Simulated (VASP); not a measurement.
Wanted: the native input for a VASP 6.6.1 run.

```
Task                   : single point
Functional             : PBE
Potentials or basis    : VASP PAW PBE potentials, release 64 (Sr_sv, B)
Cutoff                 : 520 eV
k mesh                 : 8 × 8 × 8
Occupations            : gaussian, width 0.01 eV
Spin                   : no spin polarisation
Dipole correction      : no
Further INCAR settings : ALGO = Normal; EDIFF = 1e-06; NBANDS = 23
```

The structure of SrB6 lies in POSCAR:

```
SrB6
1.0
    4.1968564124      0.0000000000      0.0000000000
    0.0000000000      4.1968564124      0.0000000000
    0.0000000000      0.0000000000      4.1968564124
Sr B
1 6
Direct
    0.0000000000      0.0000000000      0.0000000000
    0.5000000000      0.5000000000      0.2031352495
    0.5000000000      0.5000000000      0.7968647505
    0.2031352495      0.5000000000      0.5000000000
    0.7968647505      0.5000000000      0.5000000000
    0.5000000000      0.2031352495      0.5000000000
    0.5000000000      0.7968647505      0.5000000000
```

These files were run (other wordings do the same):

INCAR

```
SYSTEM = SrB6
  PREC = Accurate
  ENCUT = 520
  EDIFF = 1E-6
  ISMEAR = 0
  SIGMA = 0.01
  LREAL = .FALSE.
  LASPH = .TRUE.
  NELM = 100
  ALGO = Normal
  ISIF = 2
  LWAVE = .FALSE.
  LCHARG = .FALSE.
  GGA = PE
  NBANDS = 23
```

KPOINTS

```
regular mesh
0
G
  8 8 8
  0 0 0
```

Potentials or basis: VASP PAW PBE potentials, release 64 (Sr_sv, B).

Command:

```bash
$ cat potpaw_PBE.64/Sr_sv/POTCAR potpaw_PBE.64/B/POTCAR > POTCAR
$ mpirun -np 1 vasp_std > vasp.out
```

It gave:

```yaml
Pressure: 0.2 GPa
Largest_force: 0.012 eV/Å
Band_gap_on_the_k_mesh: 0.06 eV, indirect (least direct gap 0.09 eV)
```

Wall time 20 s on 1 thread of Intel(R) Xeon(R) 6975P-C (Granite Rapids), with other jobs on the host, peak memory 0.2 GiB.
